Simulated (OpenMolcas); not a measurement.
# M06-L/cc-pVDZ run of C4H6 (Bicyclo[1.1.0]butane)

Aim: energy and gradient of C4H6 (Bicyclo[1.1.0]butane). 

The calculation is run with OpenMolcas 26.06.

**The experiment to reproduce.**

NIST CCCBDB quotes, for the gas: dipole moment 0.68 D.

How close the calculation comes is told below.

## 1. The molecule

The species is C4H6 (10 atoms), meant as a singlet with charge 0. SMILES: `C1C2CC12`. The shape is that of a PBE0-D4/def2-TZVP optimisation.

Bond lengths: C1–C2 1.489 Å, C2–C3 1.489 Å, C1–C4 1.489 Å, C2–C4 1.478 Å, C3–C4 1.489 Å, C1–H5 1.086 Å, C1–H6 1.091 Å, C2–H7 1.078 Å, C3–H8 1.091 Å, C3–H9 1.086 Å, C4–H10 1.078 Å. Some angles: C1–C2–C3 98.3°, C1–C2–C4 60.3°, C3–C2–C4 60.3°, C2–C1–C4 59.5°, C2–C3–C4 59.5°, C1–C4–C2 60.3°, C1–C4–C3 98.3°, C2–C4–C3 60.3°, C1–C2–H7 130.1°, C3–C2–H7 130.1°.

## 2. Energy and gradient at M06-L/cc-pVDZ

test.input reads:

```
* C4H6 Kohn-Sham DFT

&GATEWAY
  BASLIB=$CurrDir
  COORD
  10
  angstrom
  C       -0.500360       0.926240      -0.506260
  C       -0.480080      -0.553570      -0.339790
  C        0.234320      -0.614330       0.965540
  C        0.762290       0.222750      -0.147350
  H       -0.581140       1.306650      -1.520300
  H       -0.999060       1.537560       0.247130
  H       -0.700790      -1.335320      -1.047900
  H       -0.206710      -0.123920       1.834450
  H        0.771970      -1.530770       1.190450
  H        1.699560       0.164700      -0.675970
  BASIS=cc-pVDZ
  GROUP=NoSym

&SEWARD
  GRIDINPUT
  Grid=UltraFine
  End of Grid

&SCF
  KSDFT=M06L
  THRESHOLDS=1e-10 1e-07 1e-07 1e-05
  PRORBITALS=1 2

&ALASKA
```

The basis set cc-pVDZ is read from a file made from the Basis Set Exchange's data (not shown).

Launch:

```bash
$ export MOLCAS_MEM=1860
$ pymolcas test.input > test.log
```

Standard output:

```text
--- Start Module: gateway ---
[...]
--- Stop Module: gateway /rc=_RC_ALL_IS_WELL_ ---
[...]
      Basis functions           86
[...]
--- Start Module: scf ---
[...]
       Convergence after  14 Iterations
[...]
::    Total KS-DFT energy                            -155.9490928076
[...]
      Total spin, S                                     0.0000000000
[...]
      Total electronic charge=   30.000000
      Total            charge=   -0.000000
[...]
      Dipole Moment (debye):
      Origin of the operator (angstrom)=    0.0033   -0.0038   -0.0057
                   X=  3.1304E-01               Y= -3.6710E-01               Z= -5.4051E-01           Total=  7.2450E-01
      Quadrupole Moment (debye*angstrom):
[...]
--- Stop Module: scf /rc=_RC_ALL_IS_WELL_ ---
[...]
--- Start Module: alaska ---
[...]
 *              Molecular gradients               *
 **************************************************
  Irreducible representation: a
 ------------------------------------------------------------------------------------------
                              X                       Y                       Z
 ------------------------------------------------------------------------------------------
  C1               -1.31327066111986E-03    2.35625148932161E-03   -1.00090209728965E-03
  C2                4.31485249892116E-03    1.14747030957041E-04   -2.02884263933090E-03
  C3                4.42770593322095E-04   -1.32206563923898E-03    2.50979831126585E-03
  C4               -1.44628283193526E-03   -3.49220640170023E-03   -2.92986420555996E-03
  H5                4.31457901694632E-04   -1.91956823520312E-03    4.89402916714976E-03
  H6                2.56750184887977E-03   -3.26044651796620E-03   -3.41019376905116E-03
  H7                8.17490101843399E-04    4.49051399736522E-03    4.29156854930302E-03
  H8                2.02101214184003E-03   -2.11327390225113E-03   -4.50458206432591E-03
[...]
--- Stop Module: alaska /rc=_RC_ALL_IS_WELL_ ---
[...]
```

Wall time 63 s (1 thread of Arm Neoverse V2, shared host); peak memory 0.47 GiB.

## 3. Summary of results

Level: M06-L/cc-pVDZ.

| quantity | value |
| --- | --- |
| total energy | -155.94909 Eh |
| dipole moment | 0.72 D |
| HOMO energy | -5.91 eV |
| LUMO energy | 1.92 eV |
| HOMO–LUMO gap | 7.84 eV |
| largest force on an atom | 0.322 eV/Å |

In words: The largest force is 0.32 eV/Å: the shape isn't a stationary point for this species at this level. Experiment gives 0.68 D for the dipole moment (NIST CCCBDB), so the computed value is 0.04 D (7 %) too high.
